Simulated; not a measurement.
ZrGeSe: hydrostatic pressure series

The calculation used an electronic-structure code, DFT r2SCAN, scalar-relativistic, plane waves, PAW. (500 eV cutoff, 10×10×4 k-mesh, Gaussian smearing of 0.10 eV, no spin polarisation)

Starting point, cell and atoms relaxed:

```
CELL_PARAMETERS angstrom
3.71856 0.00000 0.00000
0.00000 3.71856 0.00000
0.00000 0.00000 8.37499
ATOMIC_POSITIONS crystal
Zr 0.00000 0.50000 0.26078
Zr 0.50000 0.00000 0.73922
Ge 0.00000 0.00000 0.00000
Ge 0.50000 0.50000 0.00000
Se 0.00000 0.50000 0.62285
Se 0.50000 0.00000 0.37715
```

Cell and atoms are relaxed at each pressure within the symmetry of the start, at zero temperature, so transitions that lower the symmetry aren't seen. The k-mesh given is that at zero pressure and may differ at others.

Give the structure at 25 GPa.

```
CELL_PARAMETERS angstrom
3.53770 0.00000 0.00000
0.00000 3.53770 0.00000
0.00000 0.00000 7.90042
ATOMIC_POSITIONS crystal
Zr 0.00000 0.50000 0.26517
Zr 0.50000 0.00000 0.73483
Ge 0.00000 0.00000 0.00000
Ge 0.50000 0.50000 0.00000
Se 0.00000 0.50000 0.61844
Se 0.50000 0.00000 0.38156
```
Symmetry: P4/nmm, No. 129, tetragonal system. Conventional cell: a = 3.538 Å, b = 3.538 Å, c = 7.900 Å, α = 90.00°, β = 90.00°, γ = 90.00°. Around Zr (site symmetry 4mm) lie 5 Se at 2.67 to 2.79 Å and 4 Ge at 2.74 Å. Ge (site symmetry -4m2) has 4 Ge at 2.50 Å and 4 Zr at 2.74 Å as nearest neighbours. Around Se (site symmetry 4mm) lie 5 Zr at 2.67 to 2.79 Å.

Run times: 7 of the runs behind this (inputs of 6 atoms) took 3.9 to 11 min of wall time each (median 5.2 min), on one thread of Arm Neoverse N1 or Arm Neoverse V1. Of these: r2SCAN cell relaxation, 11 min. Launch command: `dft run input.yaml --threads 1 --pin off --max-ram 2560MiB --backend cpu --events-out ev --progress --plain --runs-dir out`. The hosts were shared, so the times are rough. The program was a development build.
